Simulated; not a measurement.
# Al2O3: what changed settings do

The reference input for the program (plane-wave DFT with PAW):

```yaml
crystal:
  lattice:
    - [1.500843248, 0.8665122532, 5.76671378]
    - [-1.500843248, 0.8665122532, 5.76671378]
    - [0.0, -1.7330245065, 5.76671378]
  atoms:
    - { symbol: Al, position: [0.80706128, 0.80706128, 0.80706128] }
    - { symbol: Al, position: [0.30673961, 0.30673961, 0.30673961] }
    - { symbol: O, position: [0.97182741, 0.97182741, 0.97182741] }
    - { symbol: O, position: [0.41787587, 0.41787587, 0.41787587] }
    - { symbol: O, position: [0.19349481, 0.19349481, 0.19349481] }
basis:
  ecutwfc: 420
kpoints:
  mp_grid: { grid: [6, 6, 6] }
hamiltonian:
  xc: pbe
scf:
  occupations: { method: gaussian, width: 0.1 }
output:
  forces: true
  stress: true
  eigenvalues: true
```

Command:

```bash
dft run input.yaml --threads 1 --pin off --max-ram 1331MiB --backend cpu --events-out ev --progress --plain --runs-dir out
```

The run converges in 6 SCF iterations on 32 irreducible k-points: pressure 7.67 GPa, largest force 0.078 eV/Å, gap on the sampled k-points 4.30 eV.

These settings were drawn at random to show what each does; none of the numbers is a converged property of the crystal. Each trial's input is given as a difference from the reference's; energies are extrapolated to zero smearing where there is one, and pressure is positive in compression. Charged cells sit in a uniform background, and their pressures hang on that convention.

Trial 1:

```diff
+total_charge: 2
 basis:
-  ecutwfc: 420
+  ecutwfc: "17 Ry"
 hamiltonian:
+  dispersion: d3bjatm
 scf:
+  mixing:
+    algorithm: broyden
+    beta: 0.85
+    preconditioner: local_kerker
+    globalisation: backtrack
+  max_iter: 91
 output:
+  dos: { projected: true }
```

The run converges in 15 SCF iterations on 32 irreducible k-points: pressure 47.23 GPa (with the neutralising background of the charged cell) (unreliable at so low a cutoff), largest force 0.134 eV/Å (unreliable too), no gap. It warns that the cutoff lies under the recommended one, 420 eV for these potentials.

Trial 2:

```diff
 kpoints:
-  mp_grid: { grid: [6, 6, 6] }
+  mp_grid: { grid: [3, 3, 3], shift: [0.5, 0.5, 0.5] }
 scf:
+  eigensolver: { real_solve: false }
+  convergence: { dr2_threshold: "1e-4 eV" }
+  max_iter: 69
```

The run converges in 6 SCF iterations on 6 irreducible k-points: energy 13.7 meV per atom above the reference, pressure 7.74 GPa, largest force 0.041 eV/Å, gap on the sampled k-points 4.89 eV. It warns that the SCF threshold is loose for the forces; that the SCF threshold is loose for the stress.

Trial 3:

```diff
 basis:
-  ecutwfc: 420
+  ecutwfc: 290
 hamiltonian:
-  xc: pbe
+  xc: pbesol
 scf:
-  occupations: { method: gaussian, width: 0.1 }
+  occupations: { method: methfessel_paxton, width: 0.014 }
+  convergence: { dr2_threshold: "1e-5 eV" }
```

The run converges in 5 SCF iterations on 32 irreducible k-points: pressure 1.75 GPa, largest force 0.049 eV/Å, gap on the sampled k-points 4.15 eV. It warns that the cutoff lies under the recommended one, 420 eV for these potentials; that the SCF threshold is loose for the forces; that the SCF threshold is loose for the stress.

Trial 4:

```diff
 basis:
-  ecutwfc: 420
+  ecutwfc: 350
```

The run converges in 6 SCF iterations on 32 irreducible k-points: energy 55.1 meV per atom above the reference, pressure 7.29 GPa, largest force 0.067 eV/Å, gap on the sampled k-points 4.28 eV. It warns that the cutoff lies under the recommended one, 420 eV for these potentials.

Trial 5:

```diff
 kpoints:
-  mp_grid: { grid: [6, 6, 6] }
+  mp_grid: { grid: [3, 3, 3] }
 hamiltonian:
-  xc: pbe
+  xc: lda
 scf:
+  mixing: { preconditioner: none, globalisation: backtrack }
+  initial_density: { chi_scale: 0, normalization: atom }
+  convergence: { dr2_threshold: "1e-13 eV" }
+  max_iter: 95
+magnetization:
+  spin_polarized: true
+  initial_magnetization: 0.0
```

The run converges in 14 SCF iterations on 6 irreducible k-points: pressure -3.84 GPa, largest force 0.053 eV/Å, gap on the sampled k-points 4.21 eV, cell moment 0.00 μB. It warns that no starting moments were given; that the state wasn't tested for a lower one.

Trial 6:

```diff
 hamiltonian:
-  xc: pbe
+  xc: optb88
 scf:
-  occupations: { method: gaussian, width: 0.1 }
+  occupations: { method: tetrahedron_uncorrected }
+  max_iter: 59
```

The program refuses the input:

```text
Error: YAML parse error: error: line 17 column 7: hamiltonian.xc: unknown variant `optb88`, expected one of `lda`, `lda-pw`, `pw92`, `pbe`, `pbesol`, `rpbe`, `revpbe`, `blyp`, `pbe0`, `revpbe0`, `b3lyp`, `b3lyp5`, `hse06`, `wpbeh`, `hiss`, `lc_wpbe`, `cam_b3lyp`, `hf`, `r2scan` …
```

Next try, with these keys changed back:

```diff
 hamiltonian:
-  xc: optb88
+  xc: pbe
```

The run converges in 6 SCF iterations on 32 irreducible k-points: the reference's energy to 0.01 meV per atom, pressure 7.67 GPa, largest force 0.078 eV/Å, gap on the sampled k-points 4.30 eV. It warns that the printed bands weren't solved further after the SCF.

Trial 7:

```diff
 kpoints:
-  mp_grid: { grid: [6, 6, 6] }
+  mp_grid: { grid: [3, 3, 3] }
 hamiltonian:
+  dispersion: d3bjatm
 scf:
-  occupations: { method: gaussian, width: 0.1 }
+  occupations: { method: fermi_dirac, width: "0.02 Ry" }
+magnetization:
+  spin_polarized: true
```

The run converges in 11 SCF iterations on 6 irreducible k-points: pressure 4.23 GPa, largest force 0.042 eV/Å, gap on the sampled k-points 4.29 eV, cell moment 0.00 μB. It warns that no starting moments were given.

Trial 8:

```diff
+total_charge: -1
 basis:
-  ecutwfc: 420
+  ecutwfc: "17 Ha"
 scf:
+  mixing: { algorithm: msr1 }
+  initial_density: { chi_scale: 0, normalization: atom }
+  max_iter: 50
```

The run converges in 9 SCF iterations on 32 irreducible k-points: pressure 14.27 GPa (with the neutralising background of the charged cell), largest force 0.993 eV/Å, no gap.

Wall-clock times with 5 atoms in the input, where recorded: LDA single point, 4.3 s; PBEsol single point, 4.3 s; PBE single point (5 runs), 2.3 to 6.8 s each; PBE+D3(BJ)+ATM single point (2 runs), 4.6 to 7.7 s each. They ran on one thread (processor not recorded). Each time covers all that its run computed. The program was a development build.
